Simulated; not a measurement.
LiZn: pressure against volume

LiZn, Fd-3m, a = 6.055 Å. The structure is a COD entry; whether it is the stable form wasn't checked. The program: PBEsol, PAW, 420 eV, Γ-centred 12×12×12 mesh on 4 atoms, Gaussian smearing 0.10 eV; no spin polarisation. Symmetry fixes shape and atoms, so the cell is only scaled; pressure is positive in compression.

| V (Å³/atom) | P (GPa) |
| --- | --- |
| 13.042 | 3.39 |
| 13.458 | ? |
| 13.874 | -0.01 |
| 14.290 | -1.33 |
| 14.706 | -2.45 |

Task: Take V0 = 13.874 Å³/atom, count pressures from its P0 = -0.01 GPa, fit the third-order Birch–Murnaghan form to the other rows, and predict the missing pressure.

Result: With the Eulerian strain f = ½[(V0/V)^(2/3) − 1] and y = (P − P0)/[3f(1 + 2f)^(5/2)], the form is the line y = B0 + 1.5 B0 (B0′ − 4) f. Rows (f, y): 0.02104, 48.6; -0.00975, 47.4; -0.01904, 47.1. Means f = -0.002583, y = 47.700; Σ(Δf)² = 0.0008802, ΣΔfΔy = 0.03329; the slope is their ratio. y = 47.80 + 37.81 f GPa, so B0 = 47.8 GPa and B0′ = 4 + 2 × (37.81)/(3 × 47.80) = 4.53. At V = 13.458, f = 0.01025, y = 48.19 and P = 1.55 GPa. The run gave 1.55 GPa, the same to the digits shown.

Wall times with 4 atoms in the input, where recorded: PBEsol single point (4 runs), 4.3 to 4.5 s each; PBEsol cell relaxation, 33 s. They ran on one thread of Arm Neoverse V1. This isn't a like-for-like benchmark. The hosts were shared, so the times are rough. The program was a development build.
